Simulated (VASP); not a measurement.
The system is MgAu.

```
Au Mg
1.0
     3.25900    0.00000    0.00000
     0.00000    3.25900    0.00000
     0.00000    0.00000    3.25900
Au Mg
1 1
Cartesian
  0.0000 0.0000 0.0000
  1.6295 1.6295 1.6295
```

```yaml
Program: VASP 6.6.1
Task: single point
Functional: PBE
Potentials_or_basis: VASP PAW PBE potentials, release 64 (Au, Mg)
Cutoff: 520 eV
k_mesh: 8 × 8 × 8
Occupations: fermi-dirac, width 0.05 eV
Spin: no spin polarisation
```

On this cell: pressure 3.8 GPa; largest force zero by symmetry; band gap on the k mesh none (metal or under the smearing width).

The same run follows on a disturbed copy (atoms moved at random, drawn with an rms of 0.05 Å):

```xyz
2
Lattice="3.2590 0.0000 0.0000 0.0000 3.2590 0.0000 0.0000 0.0000 3.2590" Properties=species:S:1:pos:R:3 pbc="T T T"
Au    0.0715    0.0722   -0.0322
Mg    1.6048    1.6804    1.6300
```

Q: What changes?

A: The energy (extrapolated to zero smearing) moves by +9.3 meV/atom; pressure 4.2 GPa; largest force 0.361 eV/Å; band gap on the k mesh none (metal or under the smearing width).

Forces in eV/Å, atoms in the order of the input:
```
Au  -0.333 -0.076  0.116
Mg   0.333  0.076 -0.116
```

Stress tensor (GPa, compression positive):
```
 4.03  0.13 -0.21
 0.13  4.28 -0.05
-0.21 -0.05  4.27
```

Time and hardware: of two timed runs behind this (PBE single point; inputs of 2 atoms), the shorter took 7.1 s of wall time and the longer 48 s, on one MPI rank of AMD EPYC 9R45 (Zen 5). Launch command: `mpirun -np 1 vasp_std > vasp.out`. The hosts were shared, so the times are rough.
